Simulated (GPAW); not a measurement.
Crystal: Cu3Ge.

```xyz
4
Lattice="2.7284 0.0000 0.0000 -1.3642 2.3628 0.0000 0.0000 0.0000 8.2695" Properties=species:S:1:pos:R:3 pbc="T T T"
Ge    0.0000    0.0000    0.0000
Cu    1.3642    0.7876    2.1310
Cu    1.3642    0.7876    6.1385
Cu    0.0000    0.0000    4.1347
```

The cell comes from a database or a generator and needn't be the stable form of this composition.

| Item | Value |
| --- | --- |
| Program | GPAW 26.7.0 |
| Task | relaxation of cell and atoms |
| Functional | PBEsol |
| Potentials or basis | PAW data sets generated in the run's folder for this functional |
| Cutoff | 600 eV |
| Basis | pw |
| k mesh | 7 × 7 × 2 |
| Occupations | fermi-dirac, width 0.05 eV |
| Spin | no spin polarisation |

At the start: pressure -4.2 GPa; volume 13.33 Å³/atom.

Q: Where does the relaxation end?

A: Over 11 steps the energy falls by 8.4 meV/atom and the volume is 12.88 Å³/atom (-3.4 %); space group P-6m2 (No. 187, to 0.05 Å).

The path:
```
step  energy change (eV)  largest force (eV/Å)  pressure (GPa)  volume (Å³)
   1              0.0000                0.0524           -4.18        53.31
   2             -0.0055                0.0527           -3.76        53.11
   3             -0.0280                0.0444            0.63        51.28
   4             -0.0286                0.0412            0.32        51.40
   5             -0.0295                0.0299            0.00        51.52
   6             -0.0313                0.0003           -0.36        51.67
   7             -0.0328                0.0308           -0.38        51.69
   8             -0.0334                0.0426           -0.14        51.61
   9             -0.0335                0.0388            0.03        51.55
  10             -0.0336                0.0292            0.14        51.51
  11             -0.0338                0.0138            0.18        51.50
```

Final structure:
```yaml
crystal:
  lattice:
    - [2.71916, 0.00000, 0.00000]
    - [-1.35958, 2.35487, 0.00000]
    - [0.00000, 0.00000, 8.04304]
  atoms:
    - { symbol: Ge, position: [0.00000, 0.00000, 0.00000] }
    - { symbol: Cu, position: [0.66667, 0.33333, 0.25543] }
    - { symbol: Cu, position: [0.66667, 0.33333, 0.74457] }
    - { symbol: Cu, position: [0.00000, 0.00000, 0.50000] }
```

Caveat: the k mesh is coarse (spacing up to 0.38 Å⁻¹), so the values aren't converged; with these Cu and Au data sets, volumes or pressures lay over 1.5 % or 2 GPa off other programs in two to four cells of ten; the real-space grid changes only in steps as the cell moves.

The PBEsol cell relaxation behind this (4 atoms in its input) took 3.4 min (wall time) on one thread of Arm Neoverse V1. The host was shared, so the time is rough.
